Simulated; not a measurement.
A run of the program is set up as follows.

The input input.yaml:

```yaml
crystal:
  lattice:
    - [0.0, 2.57195, 2.57195]
    - [2.57195, 0.0, 2.57195]
    - [2.57195, 2.57195, 0.0]
  atoms:
    - { symbol: Eu, position: [0.0, 0.0, 0.0], spin: 7.0 }
    - { symbol: O, position: [0.5, 0.5, 0.5] }
hamiltonian:
  xc: pbe
  pseudopotentials: { kind: paw }
magnetization:
  spin_polarized: true
kpoints:
  mp_grid: { grid: [9, 9, 9] }
scf:
  occupations: { method: gaussian, width: 0.026 }
output:
  forces: true
  stress: true
  eigenvalues: true
```

Potentials or basis: built-in PAW.

Run with:

```sh
$ dft run input.yaml --threads 2 --pin off --max-ram 5632MiB --backend cpu --events-out ev --progress --plain --runs-dir out
```

Estimate the net moment.

6.98 μB per cell.

Predict the absolute moment.

7.18 μB per cell.

Predict the site moments.

Eu +6.62; O -0.08 μB.

Estimate the band gap on the k mesh.

none (metal or under the smearing width).

Caveat: spin-orbit coupling is left out, which moves the levels of the heavy elements; a cell with one magnetic atom can't hold antiferromagnetic order, which such compounds often take; without U or exact exchange the f levels are misplaced, which can close gaps and shift moments and volumes. The state reached can hang on the start; a lower one may exist.

The gap isn't set beside the measured one, since this odd mesh misses points on the zone boundary.

Time and hardware: the PBE single point behind this (2 atoms in its input) took 2.2 s on 2 threads of Arm Neoverse V2, with a peak memory of 0.35 GiB. The host was shared, so the time is rough. The program was a development build.
